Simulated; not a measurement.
Here is a calculation.

Contents of input.yaml:

```yaml
crystal:
  lattice:
    - [0.0, 2.4752474982, 2.4752474982]
    - [2.4752474982, 0.0, 2.4752474982]
    - [2.4752474982, 2.4752474982, 0.0]
  atoms:
    - { symbol: Sc, position_ang: [2.475247498, 2.475247498, 2.475247498] }
    - { symbol: S, position_ang: [0.0, 0.0, 0.0] }
hamiltonian:
  xc: rpbe
  pseudopotentials: { kind: paw, core: small }
  dispersion: d4
  hubbard: { sites: [{ species: Sc, l: d, u_eff: 2.0 }] }
kpoints:
  mp_grid: { grid: [6, 6, 6] }
scf:
  occupations: { method: methfessel_paxton, width: 0.15 }
phonons:
  method: dfpt
  qmesh: [2, 2, 2]
  temperatures: { t_max: 1000, t_step: 100 }
  qpath:
    path:
      - [[0.0, 0.0, 0.0], [0.5, 0.0, 0.5], [0.5, 0.25, 0.75], [0.375, 0.375, 0.75], [0.0, 0.0, 0.0], [0.5, 0.5, 0.5], [0.625, 0.25, 0.625], [0.5, 0.25, 0.75], [0.5, 0.5, 0.5], [0.375, 0.375, 0.75]]
      - [[0.625, 0.25, 0.625], [0.5, 0.0, 0.5]]
    npoints: 8
```

Potentials or basis: built-in PAW.

The run is started by

```console
$ dft run input.yaml --threads 1 --pin off --max-ram 2560MiB --backend cpu --events-out ev --progress --plain --runs-dir out
```

Problem. Estimate the highest phonon frequency.

Solution. 435 cm⁻¹.

Problem. Predict the band gap on the k mesh.

Solution. None (metal or under the smearing width).

Phonon frequencies in cm⁻¹ (negative: imaginary):
| q point | frequencies |
| --- | --- |
| (0.000, 0.000, 0.000) | 0 0 0 419 419 419 |
| (0.000, 0.000, -0.500) | 188 253 253 351 351 387 |
| (0.000, -0.500, -0.500) | 109 109 112 424 424 435 |

Caveat: the k mesh is coarse (spacing up to 0.37 Å⁻¹), so the values aren't converged; the q mesh is small, so phonon branches between its points and thermal values are rough; U without spin polarisation on a metal has little footing.

The RPBE+D4+U phonon run behind this needed 21 s of wall time on one thread of Arm Neoverse V1, with a peak memory of 0.63 GiB. The host was shared, and the program was a development build.
